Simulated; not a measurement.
## 75As nuclear quadrupole resonance in AsF3

Cell: a Materials Project structure (computed, not necessarily an observed phase), atoms as given.

```cif
data_AsF3
_symmetry_space_group_name_H-M 'Pna2_1'
_symmetry_Int_Tables_number 33
_cell_length_a 6.7629
_cell_length_b 5.0685
_cell_length_c 7.1507
_cell_angle_alpha 90.000
_cell_angle_beta 90.000
_cell_angle_gamma 90.000
loop_
_atom_site_label
_atom_site_type_symbol
_atom_site_symmetry_multiplicity
_atom_site_Wyckoff_symbol
_atom_site_fract_x
_atom_site_fract_y
_atom_site_fract_z
As As 4 a 0.2092 0.4603 0.7559
F5 F 4 a 0.3195 0.1873 0.6448
F9 F 4 a 0.0607 0.0985 0.3111
F13 F 4 a 0.3097 0.1315 0.0430
```

One atom of each set is listed.

Computed with an electronic-structure code: DFT, PBE, plane waves and PAW, scalar-relativistic, 420 eV cutoff, Γ-centred 4×5×4 k-points, Fermi–Dirac smearing 0.02 eV.

75As: I = 3/2, Q = 311.0 mb (year-2017 value). Static lattice, zero field.

Question: At which frequencies do the 75As NQR lines lie?

Answer: For I = 3/2 there is one line, ν = (|C_Q|/2)(1 + η²/3)^½.

```tsv
site	atoms	V_zz (10²¹ V/m²)	C_Q (MHz)	η	line frequencies (MHz)
As	4	-25.2	-189	0.05	94.6
```

At As V_zz stands upright on the plane through its three neighbours (within 1°).

At this cell the principal stresses reach 5 GPa in size with PBE, which can matter for small gradients. The largest force is 0.6 eV/Å, so the atoms aren't at the calculated equilibrium and relaxing them would move these values.

Time and hardware: the run behind this (16 atoms in its input) needed 60 s of wall time on one thread of Arm Neoverse V2. Launch command: `dft run input.yaml --threads 1 --pin off --max-ram 2560MiB --backend cpu --events-out ev --progress --plain --runs-dir out`. The host was shared, and the program was a development build.
